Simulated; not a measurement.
Input and command of a calculation (plane waves; scalar-relativistic PAW potentials unless the input names others):

```yaml
crystal:
  lattice:
    - [3.8592229859, 0.0, 0.0]
    - [0.0, 3.8592229859, 0.0]
    - [0.0, 0.0, 3.8592229859]
  atoms:
    - { symbol: Fe, position: [0.0, 0.0, 0.0], spin: 3.66 }
    - { symbol: Pt, position: [0.0, 0.5, 0.5], spin: 0.43 }
    - { symbol: Pt, position: [0.5, 0.0, 0.5], spin: 0.43 }
    - { symbol: Pt, position: [0.5, 0.5, 0.0], spin: 0.43 }
basis:
  ecutwfc: "400 K"
kpoints:
  mp_grid: { grid: [12, 12, 12] }
hamiltonian:
  xc: pbesol
scf:
  occupations: { method: gaussian, width: 0.1 }
  max_iter: 50
output:
  forces: true
  eigenvalues: true
  stress: true
magnetization:
  spin_polarized: true
```

```bash
dft run input.yaml --threads 1 --pin off --max-ram 2560MiB --backend cpu --events-out ev --progress --plain --runs-dir out
```

What is wrong with this input?

The program refuses it, because of a cutoff in the wrong unit (basis.ecutwfc: 420 → "400 K"). With the sound run's settings it is accepted.

Abridged log:
```
Error: inconsistent input (basis.ecutwfc, kpoints): the smallest per-k basis holds n_pw = 0 plane waves (k-point 1, counted from 0 among those solved) but the deck needs at least 38 band(s) per channel, and no run solves more bands than the smallest per-k basis has plane waves; raise basis.ecutwfc until the smallest per-k basis, which caps the automatic band count, holds at least 38 plane waves
```